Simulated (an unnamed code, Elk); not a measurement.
## KI: Kohn–Sham core eigenvalues

```xyz
2
Lattice="0.0000 3.5246 3.5246 3.5246 0.0000 3.5246 3.5246 3.5246 0.0000" Properties=species:S:1:pos:R:3 pbc="T T T"
K     0.0000    0.0000    0.0000
I     3.5246    3.5246    3.5246
```

Atom numbers follow the list: K1, I2.

The cell is COD entry 9009735, as deposited and not checked against the literature; nothing was relaxed.

Theory: DFT, PBE, all-electron APW+lo, Dirac cores, scalar-relativistic bands in Elk 11.2.3 with local patches.

The runs use a Γ-centred 7×7×7 k mesh, Fermi–Dirac smearing of 0.0136 eV, R·Kmax = 8 on the mean sphere radius, lmax = 10, no spin polarisation; local orbitals for empty d or f shells were added to the species files; the unnamed code's LAPW agrees with Elk's plain run of this crystal within 0.15 eV in the gap (where the two part, Elk's levels and gaps are left out).

Levels are Kohn–Sham eigenvalues in eV below the valence-band top. Cores are solved by the Dirac equation on point nuclei, without Breit or QED terms; the bands are scalar-relativistic. These are initial-state values: measured binding energies are usually larger (except deep s levels of the heaviest atoms), while splittings and shifts carry over better.

K1 (sphere radius 2.40 bohr, 17.59 e inside): 1s 3514.9, 2s 346.43, 2p1/2 275.07, 2p3/2 272.18

(1) List the core levels of I2.

(2) What are the spin–orbit splittings of the core shells of I2?

Results:

(1) 1s 32953.7, 2s 5083.5, 2p1/2 4768.9, 2p3/2 4470.2, 3s 1020.11, 3p1/2 890.09, 3p3/2 833.87, 3d3/2 604.92, 3d5/2 593.09, 4s 172.95, 4p1/2 127.59, 4p3/2 116.64.

(2) 2p 298.7 eV, 3p 56.2 eV, 3d 11.8 eV, 4p 11.0 eV.

Wall time of the runs with 2 atoms in the input: unnamed code, 5.5 s on one thread (processor not recorded). Each time covers all that its run computed. Some hosts were shared with other jobs. The unnamed code was a development build.
